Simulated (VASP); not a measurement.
# MgTe: convergence, energy difference of two geometries

MgTe, P6_3mc (no. 186), 4 atoms in the cell. RevPBE, energy difference of two geometries; PAW potentials Te, Mg (PBE set). VASP 6.6.1.

Wanted: energy difference within 0.5 meV/atom.

What the run is for: energy difference; Second geometry: volume scaled by 0.94.

The series start from Plane-wave cutoff (eV): 260; k-point mesh: 6 × 6 × 3; Precision mode (PREC): Accurate; Aspherical gradient terms in the spheres (LASPH): yes; Electronic algorithm: ALGO=Normal. Each series keeps the choices made before it, and each single choice may use up half of a tolerance. Times cover all steps of a run.

## Plane-wave cutoff (eV)

| Plane-wave cutoff (eV) | Energy difference (meV/atom) | Time (s) |
|---|---|---|
| 160 | 59.92 | 9.7 |
| 200 | 59.45 | 11 |
| 230 | 59.09 | 12 |
| 260 | 59.01 | 13 |
| 300 | 58.94 | 18 |
| 350 | 58.92 | 18 |
| 420 | 58.93 | 22 |
| 520 | 58.91 | 33 |
| 600 (reference) | 58.90 | 36 |

Chosen: 230, the loosest value from which every tighter one stays within half of the tolerance.

## k-point mesh

| k-point mesh | Energy difference (meV/atom) | Time (s) |
|---|---|---|
| 2 × 2 × 1 | 71.54 | 7.3 |
| 3 × 3 × 2 | 62.81 | 8.7 |
| 4 × 4 × 2 | 59.81 | 9.4 |
| 5 × 5 × 3 | 59.23 | 10 |
| 6 × 6 × 3 | 59.09 | 12 |
| 7 × 7 × 4 | 58.99 | 16 |
| 9 × 9 × 5 | 58.99 | 21 |
| 11 × 11 × 6 (reference) | 58.98 | 32 |

Chosen: 6 × 6 × 3.

## Precision mode (PREC)

| Precision mode (PREC) | Energy difference (meV/atom) | Time (s) |
|---|---|---|
| SingleN | 55.90 | 8.0 |
| Normal | 59.11 | 8.5 |
| Accurate (reference) | 59.09 | 12 |

Chosen: Normal.

## Aspherical gradient terms in the spheres (LASPH)

| Aspherical gradient terms in the spheres (LASPH) | Energy difference (meV/atom) | Time (s) |
|---|---|---|
| yes | 59.11 | 8.5 |
| no | 59.11 | 5.3 |

Chosen: yes; no would be accurate enough too and is faster here.

## Electronic algorithm

| Electronic algorithm | Energy difference (meV/atom) |
|---|---|
| ALGO=Normal | 59.11 |
| ALGO=Fast | 59.11 |
| ALGO=VeryFast | 59.11 |
| ALGO=All ISEARCH=1 | 59.11 |
| ALGO=All ISEARCH=0 | 59.11 |
| ALGO=Damped TIME=0.4 | 59.11 |
| ALGO=Damped TIME=0.1 | 59.11 |

Chosen: ALGO=Normal.

## All choices together

| Input | Energy difference (meV/atom) | Time (s) |
|---|---|---|
| the program's defaults (naive) | 60.09 | 2.6 |
| chosen settings | 59.11 | 8.5 |
| reference settings throughout | 58.79 | 131 |

The tolerance is met.

## The input

INCAR:
```
GGA = RE ; ISMEAR = 0
SIGMA = 0.03 ; LWAVE = F
LCHARG = F ; ISIF = 2
PREC = Normal ; LASPH = T
LREAL = F ; ALGO = Normal
EDIFF = 1E-6 ; NELM = 120
GGA_COMPAT = F ; ENCUT = 230
EFERMI = MIDGAP
```

KPOINTS:
```
Automatic mesh
0
Gamma
  6 6 3
  0 0 0
```

POSCAR.step1:
```
MgTe
1.0
    4.5200000000      0.0000000000      0.0000000000
   -2.2600000000      3.9144348251      0.0000000000
    0.0000000000      0.0000000000      7.3300000000
Te Mg
2 2
Direct
    0.6666666667      0.3333333333      0.8850000000
    0.3333333333      0.6666666667      0.3850000000
    0.6666666667      0.3333333333      0.5000000000
    0.3333333333      0.6666666667      0.0000000000
```

POSCAR.step2:
```
MgTe
1.0
    4.4277292114      0.0000000000      0.0000000000
   -2.2138646057      3.8345259781      0.0000000000
    0.0000000000      0.0000000000      7.1803661769
Te Mg
2 2
Direct
    0.6666666667      0.3333333333      0.8850000000
    0.3333333333      0.6666666667      0.3850000000
    0.6666666667      0.3333333333      0.5000000000
    0.3333333333      0.6666666667      0.0000000000
```

Commands (each step's output is kept before the next begins):
```
cat potpaw_PBE.64/Te/POTCAR potpaw_PBE.64/Mg/POTCAR > POTCAR
cp POSCAR.step1 POSCAR
mpirun -np 1 vasp_std > vasp.out
cp POSCAR.step2 POSCAR
mpirun -np 1 vasp_std > vasp.out
```

The chosen input took VASP 6.6.1 8.5 s on 1 core (AMD EPYC 9R45 (Zen 5)), a shared host.
